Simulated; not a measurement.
Crystal: Co4N.

```
Co N
1.0
     3.70953    0.00000    0.00000
     0.00000    3.70953    0.00000
     0.00000    0.00000    3.70953
Co N
4 1
Direct
  0.50000 0.50000 0.50000
  0.00000 0.00000 0.50000
  0.00000 0.50000 0.00000
  0.50000 0.00000 0.00000
  0.00000 0.00000 0.00000
```

The cell comes from a database or a generator and needn't be the stable form of this composition.

```yaml
Program: an electronic-structure code
Task: single point
Functional: PBE
Potentials_or_basis: built-in PAW
Cutoff: "420 eV (not typed: the program's choice for these potentials)"
k_mesh: 7 × 7 × 7
Occupations: fermi-dirac, width 0.05 eV
Spin: collinear spin, ferromagnetic start
Starting_moments: "[2.0, 2.0, 2.0, 2.0, 0.0] μB"
```

On this cell: pressure 2.1 GPa; largest force zero by symmetry; net moment 6.24 μB per cell; site moments Co +1.96, +1.37; N +0.09 μB; band gap on the k mesh none (metal or under the smearing width).

The same run follows on a disturbed copy (atoms moved at random, drawn with an rms of 0.05 Å):

```
Co N
1.0
     3.70953    0.00000    0.00000
     0.00000    3.70953    0.00000
     0.00000    0.00000    3.70953
Co N
4 1
Direct
  0.50805 0.50644 0.50279
  0.99838 0.00519 0.49664
  0.00614 0.49868 0.00967
  0.49713 0.00817 0.00863
  0.99851 0.99256 0.00262
```

Task: What changes?

Result: The energy (extrapolated to zero smearing) moves by +3.6 meV/atom; pressure 2.2 GPa; largest force 0.560 eV/Å; net moment 6.24 μB per cell; site moments Co +1.96, +1.36, +1.37; N +0.09 μB; band gap on the k mesh none (metal or under the smearing width).

Forces in eV/Å, atoms in the order of the input:
```
Co  -0.118 -0.050  0.066
Co   0.039 -0.032  0.558
Co  -0.040 -0.212 -0.136
Co   0.183 -0.061 -0.125
N   -0.064  0.355 -0.362
```

Stress tensor (GPa, compression positive):
```
 2.05 -0.11 -0.02
-0.11  2.41 -0.07
-0.02 -0.07  2.24
```

Of two timed runs behind this (PBE single point; inputs of 5 atoms), the shorter took 8.1 s of wall time and the longer 2.1 min, on 2 threads of Arm Neoverse V1. Launch command: `dft run input.yaml --threads 2 --pin off --max-ram 5120MiB --backend cpu --events-out ev --progress --plain --runs-dir out`. The hosts were shared with other jobs. The program was a development build.
